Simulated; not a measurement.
The cell is the one relaxed in the Materials Project (mp-437), not relaxed further here; entries there can be hypothetical.

MgAu: DFT, PBE, all-electron PAW with datasets made for the crystal, scalar-relativistic.

Command: `dft run input.yaml --threads 1 --pin off --max-ram 2048MiB --backend cpu --events-out ev --progress --plain --runs-dir out` The run took 12 s on 1 thread of Arm Neoverse V1 (shared host), peak memory 0.45 GiB.

```yaml
crystal:
  lattice:
    - [3.27353901, 0.0, 0.0]
    - [0.0, 3.27353901, 0.0]
    - [0.0, 0.0, 3.27353901]
  atoms:
    - { symbol: Mg, position: [0.5, 0.5, 0.5] }
    - { symbol: Au, position: [0.0, 0.0, 0.0] }
kpoints:
  mp_grid: { grid: [12, 12, 12] }
  band_path:
    path:
      - [0.0, 0.0, 0.0]
      - [0.0, 0.5, 0.0]
      - [0.5, 0.5, 0.0]
      - [0.0, 0.0, 0.0]
      - [0.5, 0.5, 0.5]
      - [0.0, 0.5, 0.0]
      - [0.5, 0.5, 0.5]
      - [0.5, 0.5, 0.0]
    npoints: 8
scf:
  occupations: { method: fermi_dirac, width: 0.08 }
hamiltonian:
  xc: pbe
  pseudopotentials: { kind: all_electron, datasets: crystal }
output:
  forces: true
  stress: true
  eigenvalues: true
  efg: { contact_densities: true }
```

Output:

```
hamiltonian.pseudopotentials.datasets: crystal makes datasets for this crystal and solves the spheres of its atoms anew in each pass: cutoff 260.0 eV, the density's 1040.0 eV; for an error of 0.50 meV an atom under PBE, 1.0 meV for the cell; an energy difference from a run of another recipe may be off by several times the error for the cell, under r2SCAN by more, where some 0.1 meV an atom stays at smaller errors; Mg in spheres of 1.376 Å, 2 of its electrons in bands, 8 on its site; Au in spheres of 1.376 Å, 11 of its electrons in bands, 8 on its site; only band paths and densities of states list, in semicore columns, the levels of the semicore shells that are solved separately: 2s of Mg, 2p of Mg, 5s of Au, 5p of Au
Au: output.efg is read without spin–orbit coupling, which moves field gradients at and beside such atoms by some per cent and up to a factor of two; PAW files take it under magnetization.noncollinear and magnetization.spin_orbit
Engine: dft
Pseudopotentials: kind: all_electron
Pseudopotential: Mg, paw, valence charge 10, recommended cutoff 260 eV (normal), Koelling and Harmon's equation, gaussian nucleus
Pseudopotential: Au, paw, valence charge 19, recommended cutoff 260 eV (normal), Koelling and Harmon's equation, gaussian nucleus
Functional definition: PBE
  parameter kappa = 0.804
  parameter beta = 0.06672455060314922
  exchange = pbe_x(kappa = kappa, mu = beta*pi^2/3)
  correlation = pbe_c(beta = beta)
Crystal: 2 atoms, lattice volume = 35.079 Å³
Basis set: ecut = 260 eV, 341 PW (Γ), exchange–correlation on 36×36×36 points (8 copies of the dense FFT grid, shifted against one another)
Bands: 11, of which v1, the nominal top of the filled ones, is band 7 counted from 1 (6 counted from 0)
Symmetry: 48 space group operations
Space group: Pm-3m (ITA 221), of the structure as read, at distance tolerance 3.3e-5 Å
k-points: 84 of 1728
Non-local potential: Mg, projectors of the file, l = 0: 1, l = 1: 1
Non-local potential: Au, projectors of the file, l = 0: 1, l = 1: 1, l = 2: 2
PAW form: soft (Blöchl's): semilocal exchange-correlation on the pseudo side does not see the compensation charge
PAW one-centre angular grid: Mg, 110 points (default); XC on its mesh's 2015 points in the sphere
PAW one-centre angular grid: Au, 590 points (default); XC on its mesh's 1815 points in the sphere
Initial density: superposition of atomic densities (neutral atoms: chi_scale 0, normalization atom)
Initial wavefunctions: pseudopotential atomic-orbital guess
Functional: x = pbe(κ = 0.804, μ = 0.2195149727645171), c = pbe(β = 0.06672455060314922)
iter 1 solved again at ethr=2.14e-2 eV; its pass at ethr=1.00e-1 eV (dr2=2.78e0 eV) is discarded
SCF iter   1: F=—  HF=-522678.073295 eV  |F-HF|=—  |Δ(HF+E_count)|=         —  Δρ=8.58e-2  dr2=2.91e0  ethr=2.14e-2  ⟨swp⟩=2.1  Hψ=6009  notcnv=0
preconditioner: auto → none  [metal: Δε(μ)=0.020 eV  Ē_g=10.102 eV  σ=0.080 eV  W_gap=0.06  n_scr=6 (ndim 8)  ℏωp=22.6 eV  f_vac=0.000  D(μ)=0.64/eV (n_scr^D=0)  sad-step TF]
SCF iter   2: F=—  HF=-522677.640682 eV  |F-HF|=—  |Δ(HF+E_count)|=   4.33e-1  Δρ=3.50e-2  dr2=4.82e-1  ethr=2.14e-2  ⟨swp⟩=2.0  Hψ=1850  notcnv=0
iter 3 solved again at ethr=8.31e-5 eV; its pass at ethr=3.71e-3 eV (dr2=1.08e-2 eV) is discarded
SCF iter   3: F=—  HF=-522677.474208 eV  |F-HF|=—  |Δ(HF+E_count)|=   1.66e-1  Δρ=5.63e-3  dr2=1.09e-2  ethr=8.31e-5  ⟨swp⟩=2.1  Hψ=4575  notcnv=0  defer=1
SCF iter   4: F=—  HF=-522677.491408 eV  |F-HF|=—  |Δ(HF+E_count)|=   1.72e-2  Δρ=3.70e-3  dr2=4.83e-3  ethr=8.31e-5  ⟨swp⟩=3.0  Hψ=1990  notcnv=0
SCF iter   5: F=—  HF=-522677.493386 eV  |F-HF|=—  |Δ(HF+E_count)|=   1.98e-3  Δρ=6.24e-4  dr2=1.65e-4  ethr=3.72e-5  ⟨swp⟩=3.0  Hψ=1701  notcnv=0
SCF iter   6: F=—  HF=-522677.493359 eV  |F-HF|=—  |Δ(HF+E_count)|=   2.70e-5  Δρ=2.42e-4  dr2=2.41e-5  ethr=1.27e-6  ⟨swp⟩=3.0  Hψ=2923  notcnv=0
SCF iter   7: F=—  HF=-522677.493353 eV  |F-HF|=—  |Δ(HF+E_count)|=   5.91e-6  Δρ=3.70e-5  dr2=5.26e-7  ethr=1.86e-7  ⟨swp⟩=2.1  Hψ=1501  notcnv=0
SCF iter   8: F=-522677.493353 eV  HF=-522677.493353 eV  |F-HF|=1.05e-9  |Δ(HF+E_count)|=   2.31e-7  Δρ=3.86e-6  dr2=2.98e-9  ethr=4.05e-9  ⟨swp⟩=3.0  Hψ=1907  notcnv=0
SCF 1 converged in 8 iterations: F = -522677.493355 eV  dr2 = 2.98e-9
  Residual-converged pass: ⟨swp⟩=3.0  Hψ=1881  notcnv=0  max |occ|·‖R‖ = 5.2e-6 eV (tolerance 5.3e-6 eV)  dr2=2.90e-9  dr2_onsite=3.58e-9  max |Δocc| = 2.4e-9
  greatest PAW one-centre occupation: 0.873 electrons in one spin orbital (limit 2), on the Au atom at site 1 (counted from 0), in its partial waves of l = 2
NSCF: frozen V_eff on 57 k-points
SCF converged after 8 iterations
Free energy (F): -522677.493355 eV
Harris-Foulkes:  -522677.493355 eV  (|F-HF|=1.05e-9)
Internal energy: -522677.481496 eV  (E = F + TS)
E sigma→0 (E₀):  -522677.487426 eV
Entropy (-TS):   -0.011859 eV (-5.930 meV/atom)
Past the cutoff: the bands carry plane waves up to 1.75 times it, of which those up to 1.5 times it add -0.000357 eV an atom, each by itself; the spheres take 0.000248 eV an atom off the energy for waves past 1.75 times it
By the cutoff:   a pressure is off by up to 0.008 GPa (1.2 times the spheres' own share and the shells' term, over an atom's volume, and 0.004 GPa: a bound that held against runs at twice the plane waves)
Past the cutoffs: a stress includes 0.0034 GPa for waves and charges beyond them, in addition to the slope of what the spheres take
In the spheres:  the bands' charges fall short by 1.9e-6 e at most (sound up to 1e-3), those of shells solved beside the bands by 3.7e-7 e (sound up to 5e-4)
Fermi energy:    16.143946 eV
--- Per-component energies (eV) ---
  The terms above E_closure are by the made datasets' own strengths, without shells solved beside the bands.
--- Forces (eV/Å), atoms counted from 1 ---
  atom   1  Mg     0.00000000    -0.00000000     0.00000000
  atom   2  Au    -0.00000000     0.00000000    -0.00000000
  max |Σ_I F_I| component: 5.75e-31 eV/Å
--- Stress (GPa, compression-positive) ---
        2.592195      -0.000000       0.000000
       -0.000000       2.592195       0.000000
        0.000000       0.000000       2.592195
  P = ⅓ Tr σ = 2.5922 GPa (25.922 kbar)
  It holds what live shells' own plane waves past their cutoff add
--- PAW observables at the nuclei: V_zz in 10²¹ V/m², potentials from the cell's mean, atoms counted from 1 ---
  atom   1  Mg V_zz =    +0.000000   η = 0.0000   by run symmetry: forbidden
            electrostatic potential = -1109.557566 V   contact ρ = 7803.086866 e/Å³
  atom   2  Au V_zz =    +0.000000   η = 0.0000   by run symmetry: forbidden
            electrostatic potential = -16453.467264 V   contact ρ = 13071021.416826 e/Å³
--- Band table (eV; the first three rows and the last of 84) ---
  k-point 0: bands = ["7.1382", "10.4422", "10.4422", "12.1715", "12.1715", "12.1715", "21.5644", "21.5644", "21.5644"]
  k-point 1: bands = ["7.2489", "10.4601", "10.4942", "12.1200", "12.1200", "12.1773", "20.6159", "21.7156", "21.7156"]
  k-point 2: bands = ["7.5711", "10.5094", "10.6453", "11.9841", "11.9841", "12.1931", "18.9209", "22.1455", "22.1455"]
  k-point 83: bands = ["10.3429", "10.3429", "10.3429", "12.9265", "12.9265", "18.1812", "18.1812", "18.1812", "18.6977"]
```
